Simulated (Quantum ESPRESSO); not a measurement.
The system is CuPd.

```
Pd Cu
1.0
     1.51733   -2.19697    0.00000
     1.51733    2.19697    0.00000
     0.00000    0.00000    4.18800
Pd Cu
1 1
Direct
  0.49716 0.48893 0.49977
  0.00298 0.02827 0.00681
```

The cell comes from a database or a generator and needn't be the stable form of this composition.

The cell isn't the ideal one: atoms moved at random, drawn with an rms of 0.05 Å.

A run of Quantum ESPRESSO 7.5 on this cell left the log below. Logs are shortened: lines on timing, memory, paths and dates and some standing lists are left out, and cuts for length are marked.

```text
This program is part of the open-source Quantum ESPRESSO suite
     for quantum simulation of materials; please cite
[... 10 lines left out ...]
     --------------------
     sticks:   dense  smooth     PW     G-vecs:    dense   smooth      PW
     Sum         845     419    133                30109    10659    1965

     Using Slab Decomposition

     bravais-lattice index     =            0
     lattice parameter (alat)  =       5.0456  a.u.
     unit-cell volume          =     188.4241 (a.u.)^3
     number of atoms/cell      =            2
     number of atomic types    =            2
     number of electrons       =        35.00
     number of Kohn-Sham states=           25
     kinetic-energy cutoff     =      56.0000  Ry
     charge density cutoff     =     448.0000  Ry
     scf convergence threshold =      4.0E-10
     mixing beta               =       0.5000
     number of iterations used =            8  plain     mixing
     Exchange-correlation= SLA  PW   PSX  PSC
                           (   1   4  10   8   0   0   0)

     celldm(1)=   5.045589  celldm(2)=   0.000000  celldm(3)=   0.000000
     celldm(4)=   0.000000  celldm(5)=   0.000000  celldm(6)=   0.000000

     crystal axes: (cart. coord. in units of alat)
               a(1) = (   0.568285  -0.822832   0.000000 )
               a(2) = (   0.568285   0.822832   0.000000 )
               a(3) = (   0.000000   0.000000   1.568533 )

     reciprocal axes: (cart. coord. in units 2 pi/alat)
               b(1) = (  0.879840 -0.607658  0.000000 )
               b(2) = (  0.879840  0.607658 -0.000000 )
               b(3) = ( -0.000000  0.000000  0.637539 )

     PseudoPot. # 1 for Pd read from file:
     pd_pbesol_v1.4.uspp.F.UPF
     Pseudo is Ultrasoft + core correction, Zval = 16.0
     Generated by new atomic code, or converted to UPF format
     Using radial grid of  887 points,  6 beta functions with:
                l(1) =   0
                l(2) =   0
                l(3) =   1
                l(4) =   1
                l(5) =   2
                l(6) =   2
     Q(r) pseudized with  8 coefficients,  rinner =    1.130   1.130   1.130
                                                       1.130   1.130

     PseudoPot. # 2 for Cu read from file:
     cu_pbesol_v1.2.uspp.F.UPF
     Pseudo is Ultrasoft + core correction, Zval = 19.0
     Generated by new atomic code, or converted to UPF format
     Using radial grid of  867 points,  6 beta functions with:
                l(1) =   0
                l(2) =   0
                l(3) =   1
                l(4) =   1
                l(5) =   2
                l(6) =   2
     Q(r) pseudized with  8 coefficients,  rinner =    1.150   1.150   1.150
                                                       1.150   1.150

     atomic species   valence    mass     pseudopotential
     Pd               16.00   106.42000     Pd( 1.00)
     Cu               19.00    63.54600     Cu( 1.00)

     No symmetry found

   Cartesian axes

     site n.     atom                  positions (alat units)
         1        Pd     tau(   1) = (   0.5603767  -0.0067736   0.7838992  )
         2        Cu     tau(   2) = (   0.0177544   0.0208111   0.0106770  )

     number of k points=   424  Fermi-Dirac smearing, width (Ry)=  0.0037

     Number of k-points >= 100: set verbosity='high' to print them.

     Dense  grid:    30109 G-vectors     FFT dimensions: (  36,  36,  54)

     Smooth grid:    10659 G-vectors     FFT dimensions: (  25,  25,  40)

     Check: negative core charge=   -0.000001

     Initial potential from superposition of free atoms

     starting charge      33.5000, renormalised to      35.0000

     negative rho (up, down):  7.609E-02 0.000E+00
     Starting wfcs are   25 randomized atomic wfcs

     Self-consistent Calculation

     iteration #  1     ecut=    56.00 Ry     beta= 0.50
     Davidson diagonalization with overlap
     ethr =  1.00E-02,  avg # of iterations =  4.4

     negative rho (up, down):  7.421E-02 0.000E+00

     total energy              =    -599.58956011 Ry
     estimated scf accuracy    <       5.76779857 Ry

     iteration #  2     ecut=    56.00 Ry     beta= 0.50
     Davidson diagonalization with overlap
     ethr =  1.00E-02,  avg # of iterations =  2.0

     negative rho (up, down):  7.627E-02 0.000E+00

     total energy              =    -600.95025928 Ry
     estimated scf accuracy    <       6.52529459 Ry
[... 82 lines left out ...]
     iteration # 12     ecut=    56.00 Ry     beta= 0.50
     Davidson diagonalization with overlap
     ethr =  1.76E-11,  avg # of iterations =  2.3

     negative rho (up, down):  7.623E-02 0.000E+00

     total energy              =    -602.15321064 Ry
     estimated scf accuracy    <          3.8E-09 Ry

     iteration # 13     ecut=    56.00 Ry     beta= 0.50
     Davidson diagonalization with overlap
     ethr =  1.08E-11,  avg # of iterations =  1.0

     negative rho (up, down):  7.623E-02 0.000E+00

     End of self-consistent calculation

     Number of k-points >= 100: set verbosity='high' to print the bands.

     the Fermi energy is    16.0655 ev

!    total energy              =    -602.15321064 Ry
     estimated scf accuracy    <          6.7E-11 Ry
     smearing contrib. (-TS)   =      -0.00074680 Ry
     internal energy E=F+TS    =    -602.15246384 Ry

     The total energy is F=E-TS. E is the sum of the following terms:
     one-electron contribution =    -334.02165681 Ry
     hartree contribution      =     191.23641939 Ry
     xc contribution           =     -69.52212208 Ry
     ewald contribution        =    -389.84510435 Ry

     convergence has been achieved in  13 iterations

     negative rho (up, down):  7.623E-02 0.000E+00

     Forces acting on atoms (cartesian axes, Ry/au):

     atom    1 type  1   force =     0.00924407   -0.00100293    0.00830818
     atom    2 type  2   force =    -0.00924407    0.00100293   -0.00830818

     Total force =     0.017634     Total SCF correction =     0.000007

     Computing stress (Cartesian axis) and pressure

     negative rho (up, down):  7.623E-02 0.000E+00
          total   stress  (Ry/bohr**3)                   (kbar)     P=      -78.93
  -0.00054051  -0.00000579   0.00002295          -79.51       -0.85        3.38
  -0.00000579  -0.00056630  -0.00000133           -0.85      -83.31       -0.20
   0.00002295  -0.00000133  -0.00050275            3.38       -0.20      -73.96

=------------------------------------------------------------------------------=
   JOB DONE.
=------------------------------------------------------------------------------=
```

**Question.** Write the input and the command behind it.

**Answer.** Single point with PBEsol, no spin polarisation. The files as run (others can give the same):

pw.in
```
&CONTROL
  calculation = 'scf'
  prefix = 'pwscf'
  outdir = './tmp'
  pseudo_dir = './pseudo'
  tprnfor = .true.
  tstress = .true.
  disk_io = 'nowf'
/
&SYSTEM
  ibrav = 0
  nat = 2
  ntyp = 2
  ecutwfc = 56
  ecutrho = 448
  nbnd = 25
  occupations = 'smearing'
  smearing = 'fd'
  degauss = 0.00367493
/
&ELECTRONS
  conv_thr = 4d-10
  electron_maxstep = 120
  mixing_beta = 0.5
/
ATOMIC_SPECIES
Pd   106.4200 pd_pbesol_v1.4.uspp.F.UPF
Cu    63.5460 cu_pbesol_v1.2.uspp.F.UPF
CELL_PARAMETERS angstrom
   1.5173270000   -2.1969700000    0.0000000000
   1.5173270000    2.1969700000    0.0000000000
   0.0000000000    0.0000000000    4.1879990000
ATOMIC_POSITIONS crystal
Pd     0.4971580000    0.4889260000    0.4997660000
Cu     0.0029750000    0.0282670000    0.0068070000
K_POINTS automatic
11 11 7 0 0 0
```

Potentials or basis: GBRV 1.5 PBEsol.
Launch:
```bash
$ OMP_NUM_THREADS=1 mpirun -n 2 pw.x -nk 2 -in pw.in > pw.out
```

Time and hardware: the PBEsol single point behind this (2 atoms in its input) took 44 s of wall time on 2 MPI ranks of AMD EPYC 9R45 (Zen 5). The host was shared with other jobs, which can slow a run.
